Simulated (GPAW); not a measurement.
Runs of GPAW 26.7.0 on CdS (Greenockite). The structure is hexagonal, space group P6_3mc (No. 186). Conventional cell: a = 4.150 Å, b = 4.150 Å, c = 6.737 Å, α = 90.00°, β = 90.00°, γ = 120.00°. Cd (site symmetry 3m) is surrounded by 4 S at 2.53 to 2.54 Å. S (site symmetry 3m) has 4 Cd at 2.53 to 2.54 Å as nearest neighbours. 

| task | level | potentials or basis | spin | cell | optimizer | fmax | max steps | target pressure | band path | gap on the mesh (eV) | pressure (GPa) | V0 of scaled cells (Å³/atom) | relaxed volume (Å³/atom) | B0 (GPa) | largest force (eV/Å) |
| --- | --- | --- | --- | --- | --- | --- | --- | --- | --- | --- | --- | --- | --- | --- | --- |
| relaxation of cell and atoms | PBEsol+D3(BJ) | PAW data sets generated in the run's folder for this functional, pw | off | relaxed | BFGS | 0.02 eV/Å | 40 | - | - | 1.14 | 0.0 | - | 23.94 | - | - |
| relaxation of cell and atoms | WC | PAW data sets generated in the run's folder for this functional, pw | off | relaxed to 5 GPa | LBFGS | 0.05 eV/Å | 60 | 5 GPa | - | 1.19 | 4.9 | - | - | - | 0.03 |
| relaxation of cell and atoms | PBEsol+D3 | PAW data sets generated in the run's folder for this functional, pw | off | relaxed | LBFGS | 0.05 eV/Å | 60 | - | - | 1.14 | -0.1 | - | 23.97 | - | 0.02 |
| equation of state | vdW-DF-cx | GPAW PAW data sets (gpaw-data 1.2.1), pw | off | as given | - | - | - | - | - | - | - | (a) | - | 59 | - |
| band structure | r4SCAN | GPAW PAW data sets (gpaw-data 1.2.1), pw | SOC, no magnetisation | as given | - | - | - | - | GMKGALHA,LM,KH | 1.54 | 0.0 | - | - | - | - |
| relaxation of cell and atoms | SOGGA | PAW data sets generated in the run's folder for this functional, pw | off | relaxed | LBFGS | 0.02 eV/Å | 100 | - | - | (c) | -0.1 | - | (b) | - | - |
| equation of state | optB88-vdW | GPAW PAW data sets (gpaw-data 1.2.1), pw | off | as given | - | - | - | - | - | - | - | 26.03 | - | 56 | - |

Alike in all rows: k mesh 5 × 5 × 3; cutoff (eV) 600; smearing fermi-dirac 0.05 eV.

Task: Estimate the missing entries.

Result: (a) 25.25; (b) 24.60; (c) 1.07.

Caveats: the real-space grid changes only in steps as the cell moves (some runs); the PAW data sets were made with another functional, which shifts forces and pressure a little (some runs); the cell was scaled at fixed shape and fractional positions, which overstates the stiffness of a crystal with free parameters, most of all of layers and chains (some runs); the forces don't sum to zero, a sign of grid noise (some runs); spin-orbit coupling was added after a scalar SCF, so levels and gaps hold it while energy, forces, pressure and moments don't (some runs); this program's spin-orbit splittings come out too wide for heavy elements (some runs).

A k mesh can miss the band edges, and rows without SOC leave out spin-orbit coupling on Cd.

Runs at the PBE level aren't shown here.

Wall times with 4 atoms in the input: SOGGA cell relaxation, 79 s; PBEsol+D3 cell relaxation, 80 s; vdW-DF-cx equation of state, 85 s; WC cell relaxation, 86 s; PBEsol+D3(BJ) cell relaxation, 3.4 min; r4SCAN band structure, 4.1 min; optB88-vdW equation of state, 4.2 min. They ran on one thread of various Arm Neoverse and Intel Xeon processors. The times give a sense of scale, and aren't a controlled comparison. The hosts were shared with other jobs.
